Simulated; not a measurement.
# ZnF2 with sulfur replacing F: Gradients around a point defect

Defect: sulfur replacing F, cell charge -1, 36 atoms; a supercell of ZnF2 (rutile type, P4_2/mnm) built from a structure deposited in the COD, with the ions relaxed around the defect (PBE).

Space group Pmm2 (No. 25); a = 6.6536, b = 9.4014, c = 6.6536 Å.

| site | Wyckoff | site symmetry | x | y | z |
| --- | --- | --- | --- | --- | --- |
| Zn1 | 1a | mm2 | 0.0000 | 0.0000 | 0.9775 |
| Zn2 | 2g | m.. | 0.0000 | 0.3339 | 0.9967 |
| Zn4 | 1c | mm2 | 0.5000 | 0.0000 | 0.5021 |
| Zn5 | 2h | m.. | 0.5000 | 0.3350 | 0.5117 |
| Zn7 | 2g | m.. | 0.0000 | 0.1746 | 0.5034 |
| Zn8 | 1b | mm2 | 0.0000 | 0.5000 | 0.4915 |
| Zn10 | 2h | m.. | 0.5000 | 0.1680 | 0.9990 |
| Zn11 | 1d | mm2 | 0.5000 | 0.5000 | 0.0187 |
| S | 1a | mm2 | 0.0000 | 0.0000 | 0.2913 |
| F14 | 2g | m.. | 0.0000 | 0.3411 | 0.2956 |
| F16 | 1c | mm2 | 0.5000 | 0.0000 | 0.8081 |
| F17 | 2h | m.. | 0.5000 | 0.3448 | 0.8115 |
| F19 | 4i | 1 | 0.3098 | 0.1722 | 0.5273 |
| F20 | 2f | .m. | 0.3034 | 0.5000 | 0.4955 |
| F22 | 4i | 1 | 0.7945 | 0.1808 | 0.9687 |
| F23 | 2f | .m. | 0.8027 | 0.5000 | 0.0020 |
| F25 | 1a | mm2 | 0.0000 | 0.0000 | 0.7018 |
| F26 | 2g | m.. | 0.0000 | 0.3400 | 0.6909 |
| F28 | 1c | mm2 | 0.5000 | 0.0000 | 0.2000 |
| F29 | 2h | m.. | 0.5000 | 0.3301 | 0.2064 |

One atom of each set is listed; the run and its k-mesh use a cell of 36 atoms with edges of 6.65, 6.65, 9.40 Å.

Computed with an electronic-structure code: DFT, PBE, plane waves and PAW, scalar-relativistic, 420 eV cutoff, Γ-centred 3×3×2 k-points, Fermi–Dirac smearing 0.01 eV, cell charge -1.

C_Q = eQV_zz/h, which is 24.18 MHz for Q = 1 b and V_zz = 10²¹ V/m²; η = (V_xx − V_yy)/V_zz.

Moments used: Q(33S) = -69.40 mb; Q(67Zn) = 122.0 mb. A dash for C_Q marks nuclei without such a moment.

The last gradient column comes from a run on the pure host: its own cell of 6 atoms at the same lattice, PBE, 7×7×11 k-points, ions relaxed with PBE. Small differences can come from the two k-meshes. Its pressure is 6 GPa.

(1) List the sites by distance from the defect with their parameters.

Results:

(1) The run is not spin-polarised.

```json
{"site": "S", "atoms alike": "1", "distance (Å)": "0.00", "V_zz (10²¹ V/m²)": "-10.80", "η": "0.31", "C_Q (MHz)": "18.1", "V_zz (η) in the pure host": "F -8.99 (0.44)"}
{"site": "Zn1", "atoms alike": "1", "distance (Å)": "2.09", "V_zz (10²¹ V/m²)": "-13.15", "η": "0.13", "C_Q (MHz)": "-38.8", "V_zz (η) in the pure host": "2.17 (0.17)"}
{"site": "Zn7", "atoms alike": "2", "distance (Å)": "2.16", "V_zz (10²¹ V/m²)": "-6.72", "η": "0.50", "C_Q (MHz)": "-19.8", "V_zz (η) in the pure host": "2.17 (0.17)"}
{"site": "F25", "atoms alike": "1", "distance (Å)": "2.73", "V_zz (10²¹ V/m²)": "-8.38", "η": "0.56", "C_Q (MHz)": "–", "V_zz (η) in the pure host": "-8.99 (0.44)"}
{"site": "F19", "atoms alike": "4", "distance (Å)": "3.06", "V_zz (10²¹ V/m²)": "-8.51", "η": "0.15", "C_Q (MHz)": "–", "V_zz (η) in the pure host": "-8.99 (0.44)"}
{"site": "F22", "atoms alike": "4", "distance (Å)": "3.06", "V_zz (10²¹ V/m²)": "-8.68", "η": "0.94", "C_Q (MHz)": "–", "V_zz (η) in the pure host": "-8.99 (0.44)"}
{"site": "F14", "atoms alike": "2", "distance (Å)": "3.21", "V_zz (10²¹ V/m²)": "-8.09", "η": "0.88", "C_Q (MHz)": "–", "V_zz (η) in the pure host": "-8.99 (0.44)"}
{"site": "F28", "atoms alike": "1", "distance (Å)": "3.38", "V_zz (10²¹ V/m²)": "-9.68", "η": "0.43", "C_Q (MHz)": "–", "V_zz (η) in the pure host": "-8.99 (0.44)"}
{"site": "Zn4", "atoms alike": "1", "distance (Å)": "3.61", "V_zz (10²¹ V/m²)": "2.84", "η": "0.12", "C_Q (MHz)": "8.39", "V_zz (η) in the pure host": "2.17 (0.17)"}
{"site": "F17", "atoms alike": "2", "distance (Å)": "5.64", "V_zz (10²¹ V/m²)": "-8.79", "η": "0.58", "C_Q (MHz)": "–", "V_zz (η) in the pure host": "-8.99 (0.44)"}
{"site": "Zn11", "atoms alike": "1", "distance (Å)": "6.04", "V_zz (10²¹ V/m²)": "1.37", "η": "0.86", "C_Q (MHz)": "4.03", "V_zz (η) in the pure host": "2.17 (0.17)"}
```

The nearest sites are listed, then the nearest (where missing) and the farthest of each element: 11 of 20 sites, with |V_zz| up to 9.11 on the others.

Against the pure host, among the host's own atoms, the gradient tensor moves most on Zn1 at 2.09 Å, by 11.88 along its most changed direction (V_zz from 2.17 to -13.15, now along another axis); on Zn11, the farthest listed (6.04 Å), it moves by 1.17. On Zn1 and Zn7 the largest value lies along another axis than in the host, so the two V_zz can't be compared directly.

The impurity has 3 Zn at 2.09–2.16 Å.

The defect repeats with the cell of 36 atoms, so it feels its images. F28, Zn4, F17 and Zn11 lie about as near to a second image as to the first, so V_zz and η there (zeros too) aren't those beside a lone defect. The relaxation keeps the site symmetry mm2 of the start, so the impurity can move only along its axis; a start off the site could end lower. A uniform background compensates the cell's charge. The cell keeps the host's lattice, and with the defect in it the PBE pressure is 10 GPa (in a charged cell this depends on the convention for the mean potential). Where η is near 1 the sign of V_zz means little.

Of two timed runs behind this (inputs of 6 to 36 atoms), the shorter took 15 s of wall time and the longer 3.2 min, on one thread of Arm Neoverse V2 or Intel Xeon 6975P-C (Granite Rapids). Launch command: `dft run input.yaml --threads 1 --pin off --max-ram 3072MiB --backend cpu --events-out ev --progress --plain --runs-dir out`. The machines were shared with other jobs. The program was a development build.
